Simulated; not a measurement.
Input and command of a calculation (plane waves; scalar-relativistic PAW potentials unless the input names others):

```yaml
crystal:
  lattice:
    - [3.1408770487, 0.0, 0.0]
    - [0.0, 3.1408770487, 0.0]
    - [0.0, 0.0, 4.42383794]
  atoms:
    - { symbol: Al, position: [0.5, 0.5, 0.5], spin: -1.0 }
    - { symbol: Ga, position: [0.0, 0.0, 0.0], spin: -1.0 }
    - { symbol: "N", position: [0.5, 0.0, 0.73826481], spin: 0.5 }
    - { symbol: "N", position: [0.0, 0.5, 0.26173519], spin: -0.5 }
basis:
  ecutwfc: 420
kpoints:
  mp_grid: { grid: [4, 4, 3] }
hamiltonian:
  xc: pbe
scf:
  occupations: { method: gaussian, width: 0.02 }
output:
  forces: true
  eigenvalues: true
  stress: true
magnetization:
  spin_polarized: true
```

```bash
dft run input.yaml --threads 1 --pin off --max-ram 2560MiB --backend cpu --events-out ev --progress --plain --runs-dir out
```

Abridged log:
```
Basis set: ecut = 420 eV, 855 PW (Γ), exchange–correlation on 48×48×60 points (8 copies of the dense FFT grid, shifted against one another)
Bands: 19, of which v1, the nominal top of the filled ones, is band 13 counted from 1 (12 counted from 0)
Symmetry: 4 space group operations
k-points: 18 of 48 (time reversal used)
SCF iter   1: F=—  HF=-5093.594606 eV  |F-HF|=—  |Δ(HF+E_count)|=         —  Δρ=1.16e-1 (↑1.16e-1 ↓7.75e-2) dr2=6.87e0  dr2_m=2.37e0  M=0.000 μB ∫|m|=0.253 μB  β_m=0.30  ethr=3.10e-3  ⟨swp⟩=5.6  Hψ=3139  notcnv=0
SCF iter   2: F=—  HF=-5091.964553 eV  |F-HF|=—  |Δ(HF+E_count)|=    1.63e0  Δρ=7.06e-2 (↑7.06e-2 ↓4.69e-2) dr2=6.68e-1  dr2_m=1.19e0  M=0.000 μB ∫|m|=0.211 μB  β_m=0.30  ethr=3.10e-3  ⟨swp⟩=2.1  Hψ=1584  notcnv=0  defer=64
SCF iter   3: F=—  HF=-5091.951023 eV  |F-HF|=—  |Δ(HF+E_count)|=   1.35e-2  Δρ=4.62e-2 (↑4.62e-2 ↓3.57e-2) dr2=1.68e-1  dr2_m=5.96e-1  M=0.000 μB ∫|m|=0.170 μB  β_m=0.30  ethr=2.57e-3  ⟨swp⟩=2.8  Hψ=1077  notcnv=0  defer=64
SCF iter   4: F=—  HF=-5091.987315 eV  |F-HF|=—  |Δ(HF+E_count)|=   3.63e-2  Δρ=2.78e-2 (↑2.71e-2 ↓2.78e-2) dr2=4.52e-3  dr2_m=2.99e-1  M=0.000 μB ∫|m|=0.135 μB  β_m=0.30  ethr=6.47e-4  ⟨swp⟩=2.6  Hψ=1030  notcnv=0  defer=64
SCF iter   5: F=—  HF=-5092.020782 eV  |F-HF|=—  |Δ(HF+E_count)|=   3.35e-2  Δρ=1.98e-2 (↑1.91e-2 ↓1.98e-2) dr2=2.72e-4  dr2_m=1.51e-1  M=0.000 μB ∫|m|=0.106 μB  β_m=0.30  ethr=1.74e-5  ⟨swp⟩=2.1  Hψ=1241  notcnv=0  defer=64
SCF iter   6: F=—  HF=-5092.038535 eV  |F-HF|=—  |Δ(HF+E_count)|=   1.78e-2  Δρ=1.40e-2 (↑1.37e-2 ↓1.40e-2) dr2=5.04e-5  dr2_m=7.70e-2  M=0.000 μB ∫|m|=0.084 μB  β_m=0.30  ethr=1.05e-6  ⟨swp⟩=2.0  Hψ=1265  notcnv=0  defer=64
Mixer restart at iter 6: flushing history
spin-set hold released at iteration 6 (site moments contracting): the magnetisation degrees of freedom join the quasi-Newton model from the next iteration; the mixer history was flushed
SCF iter   7: F=—  HF=-5092.048147 eV  |F-HF|=—  |Δ(HF+E_count)|=   9.61e-3  Δρ=1.01e-2 (↑9.81e-3 ↓1.01e-2) dr2=3.12e-5  dr2_m=3.95e-2  M=0.000 μB ∫|m|=0.066 μB  β_m=0.65  ethr=1.94e-7  ⟨swp⟩=2.8  Hψ=1309  notcnv=0  defer=64
SCF iter   8: F=—  HF=-5092.060160 eV  |F-HF|=—  |Δ(HF+E_count)|=   1.20e-2  Δρ=8.82e-4 (↑8.14e-4 ↓8.82e-4) dr2=1.23e-5  dr2_m=2.85e-4  M=0.000 μB ∫|m|=0.013 μB  β_m=0.82  ethr=1.20e-7  ⟨swp⟩=3.3  Hψ=1698  notcnv=0  defer=64
SCF iter   9: F=—  HF=-5092.060402 eV  |F-HF|=—  |Δ(HF+E_count)|=   2.43e-4  Δρ=3.79e-4 (↑3.79e-4 ↓2.73e-4) dr2=3.95e-5  dr2_m=3.48e-5  M=0.000 μB ∫|m|=0.005 μB  β_m=0.88  ethr=4.73e-8  ⟨swp⟩=2.9  Hψ=1313  notcnv=0  defer=64
SCF iter  10: F=—  HF=-5092.060393 eV  |F-HF|=—  |Δ(HF+E_count)|=   9.83e-6  Δρ=2.48e-4 (↑1.79e-4 ↓2.48e-4) dr2=7.61e-5  dr2_m=3.35e-6  M=0.000 μB ∫|m|=0.001 μB  β_m=0.88  ethr=4.73e-8  ⟨swp⟩=3.1  Hψ=1328  notcnv=0  defer=64
SCF iter  11: F=—  HF=-5092.060357 eV  |F-HF|=—  |Δ(HF+E_count)|=   3.52e-5  Δρ=8.86e-5 (↑8.86e-5 ↓8.32e-5) dr2=1.45e-5  dr2_m=2.65e-8  M=0.000 μB ∫|m|=0.000 μB  β_m=0.60  ethr=4.73e-8  ⟨swp⟩=2.2  Hψ=1105  notcnv=0  defer=64
SCF iter  12: F=—  HF=-5092.060354 eV  |F-HF|=—  |Δ(HF+E_count)|=   3.76e-6  Δρ=1.06e-5 (↑5.35e-6 ↓1.06e-5) dr2=6.80e-8  dr2_m=1.30e-8  M=0.000 μB ∫|m|=0.000 μB  β_m=0.63  ethr=4.73e-8  ⟨swp⟩=2.2  Hψ=884  notcnv=0  defer=64
SCF iter  13: F=—  HF=-5092.060354 eV  |F-HF|=—  |Δ(HF+E_count)|=   1.63e-8  Δρ=6.16e-6 (↑6.16e-6 ↓3.80e-6) dr2=3.35e-8  dr2_m=3.19e-9  M=0.000 μB ∫|m|=0.000 μB  β_m=0.59  ethr=2.62e-10  ⟨swp⟩=9.1  Hψ=3397  notcnv=0
SCF iter  14: F=—  HF=-5092.060354 eV  |F-HF|=—  |Δ(HF+E_count)|=   3.06e-9  Δρ=2.71e-6 (↑2.71e-6 ↓1.58e-6) dr2=6.00e-9  dr2_m=7.13e-10  M=0.000 μB ∫|m|=0.000 μB  β_m=0.64  ethr=1.29e-10  ⟨swp⟩=3.0  Hψ=1751  notcnv=0
SCF iter  15: F=—  HF=-5092.060354 eV  |F-HF|=—  |Δ(HF+E_count)|=  1.41e-10  Δρ=6.57e-7 (↑6.57e-7 ↓5.17e-7) dr2=3.07e-10  dr2_m=7.07e-11  M=0.000 μB ∫|m|=0.000 μB  β_m=0.63  ethr=2.31e-11  ⟨swp⟩=3.0  Hψ=1570  notcnv=0
SCF iter  16: F=-5092.060354 eV  HF=-5092.060354 eV  |F-HF|=5.46e-12  |Δ(HF+E_count)|=  8.28e-11  Δρ=1.32e-7 (↑1.32e-7 ↓1.30e-7) dr2=5.82e-12  dr2_m=5.40e-12  M=0.000 μB ∫|m|=0.000 μB  ethr=1.18e-12  ⟨swp⟩=2.1  Hψ=1296  notcnv=0
SCF 1 converged in 16 iterations: F = -5092.060354 eV  dr2 = 5.82e-12
WARN: the starting moments were not kept: the SCF closed with an absolute magnetisation of 2.4e-6 μB, where they sum to 3 μB in size (4 sites). That is at most 0.1 of that sum. Measured as dr2_m measures the in/out step, that magnetisation stands 8.0e-13 eV from none, at or under the dr2_threshold of 1.0e-7 eV: it is no larger than a step whose dr2_m would equal this threshold. The system may hold no moment; this SCF shows only that its start led to no more than that. To try another start: raise the starting moments (crystal.atoms[].spin, magnetization.per_species, magnetization.initial_magnet ...
SCF converged after 16 iterations
Magnetization: 0.0000 μB (13.0000 up, 13.0000 down)
Absolute magnetization: 0.0000 μB (∫|ρ↑−ρ↓|, with the PAW one-centre terms)
Spin contamination: 0.0000 ħ² per cell (⟨S²⟩ above its minimum at these occupations)
Per-site moments (μB) at R_I (Å): [(1.29824693e-7, 0.78019092), (-8.63427420e-8, 0.80484548), (1.75023673e-7, 0.78019092), (-2.22388038e-7, 0.78019092)]
Free energy (F): -5092.060354 eV
Harris-Foulkes:  -5092.060354 eV  (|F-HF|=5.46e-12)
Internal energy: -5092.060354 eV  (E = F + TS)
E sigma→0 (E₀):  -5092.060354 eV
Fermi energy:    9.843109 eV
--- Forces (eV/Å), atoms counted from 1 ---
  atom   1  Al     0.00000000     0.00000000    -0.00000121
  atom   2  Ga     0.00000000     0.00000000     0.00000138
  atom   3  N      0.00000000     0.00000000    -0.01908403
  atom   4  N      0.00000000     0.00000000     0.01908369
--- Stress (GPa, compression-positive) ---
        5.237552       0.000000       0.000000
        0.000000       5.237553       0.000000
        0.000000       0.000000       4.662797
  P = ⅓ Tr σ = 5.0460 GPa (50.460 kbar)
```

Apart from outputs and empty bands, the input differs from a reference run on usual settings in kpoints.mp_grid.grid: [8, 8, 6] → [4, 4, 3]; magnetization: not typed → {"spin_polarized": true} (random starting moments). The reference, at the same geometry (not necessarily relaxed), gave pressure 5.07 GPa, largest force 0.001 eV/Å, gap on the mesh 2.84 eV. This run converged in 16 SCF iterations (reference: 6) with an energy at zero smearing 8.03 meV/atom above the reference's, pressure 5.05 GPa, largest force 0.019 eV/Å, gap on the mesh 2.83 eV. Its k mesh is looser than usual, and the result moved.

The run took 4.4 s on 1 thread of Arm Neoverse V2, on a shared host, peak memory 0.3 GiB.